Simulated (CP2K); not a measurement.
**LaBi in CP2K: the effect of functional**

The system is LaBi.

```xyz
2
Lattice="4.6422 0.0000 0.0000 2.3211 4.0202 0.0000 2.3211 1.3401 3.7903" Properties=species:S:1:pos:R:3 pbc="T T T"
Bi    4.6422    2.6802    1.8952
La    0.0000    0.0000    0.0000
```

Alike in all runs:

| Property | Result |
| --- | --- |
| Program | CP2K 2026.2 |
| Task | band structure |
| k mesh | 7 × 7 × 7 |
| Occupations | fermi-dirac, width 0.05 eV |
| Spin | no spin polarisation |

```tsv
functional	potentials or basis	pressure (GPa)
LDA	GTH_POTENTIALS Bi GTH-PADE-q5, La GTH-PADE-q11; TZVP-MOLOPT-PBE-GTH, TZVP-MOLOPT-SR-GTH basis	-1.5
PBEsol	POTENTIAL_UZH Bi GTH-PBE-q5; GTH_POTENTIALS La GTH-PBE-q11; TZVP-MOLOPT-PBE-GTH, TZVP-MOLOPT-SR-GTH basis	1.5
r2SCAN	POTENTIAL_UZH Bi GTH-SCAN-q5, La GTH-SCAN-q11; TZVP-MOLOPT-SCAN-GTH, TZVP-MOLOPT-SR-GTH basis	?
```

Problem. What does the run with functional r2SCAN give?

Solution. Pressure 2.4 GPa.

Caveats: the basis of atomic orbitals isn't converged, which shifts pressures, moduli and gaps; the potentials were made for another functional, which shifts forces and pressure (some runs).

Wall time of the runs with 2 atoms in the input: PBEsol band structure, 71 s; LDA band structure, 81 s; r2SCAN band structure, 4.2 min. They ran on one thread of Arm Neoverse V1. Launch command: `OMP_NUM_THREADS=1 cp2k.psmp -i labi_bands.inp -o labi_bands.out`. This isn't a like-for-like benchmark. The hosts were shared with other jobs, which can slow a run.
